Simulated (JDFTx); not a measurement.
Crystal: SnS.

```
CELL_PARAMETERS angstrom
2.07400 -5.74000 0.00000
2.07400 5.74000 0.00000
0.00000 0.00000 4.17700
ATOMIC_POSITIONS crystal
Sn 0.12000 0.88000 0.75000
Sn 0.88000 0.12000 0.25000
S 0.34900 0.65100 0.75000
S 0.65100 0.34900 0.25000
```

Measurements of this composition are mostly on another form, of space group No. 62.

Program: JDFTx 1.7.0 (patched build). Alike in all runs: task single point; no spin polarisation; cell as given; cutoff (eV) 980; smearing fermi-dirac 0.05 eV.

Q: Order these runs on this cell by their pressure, lowest first.
A. level PBE; potentials or basis PseudoDojo-SR-PBE-0.5-standard; k mesh 5 × 5 × 5
B. level BLYP; potentials or basis PseudoDojo-SR-PBE-0.5-standard; k mesh 4 × 4 × 4
C. level PBEsol; potentials or basis PseudoDojo-SR-PBEsol-0.4.1-standard with smoothed tails; k mesh 4 × 4 × 4; local potential set to -Z/r beyond 6 bohr

A: C (-4.2 GPa), A (-1.3 GPa), B (3.1 GPa).

Caveats: the cell was measured hot, at 905 K; the potentials were made for another functional, which shifts forces and pressure (some runs).

Wall-clock times with 4 atoms in the input: PBE single point, 1.8 min on one thread of AMD EPYC 9R45 (Zen 5); PBEsol single point, 4.3 min on one thread of Arm Neoverse V1; BLYP single point, 4.5 min on one thread of Arm Neoverse V1. This isn't a like-for-like benchmark. The hosts were shared with other jobs, which can slow a run.
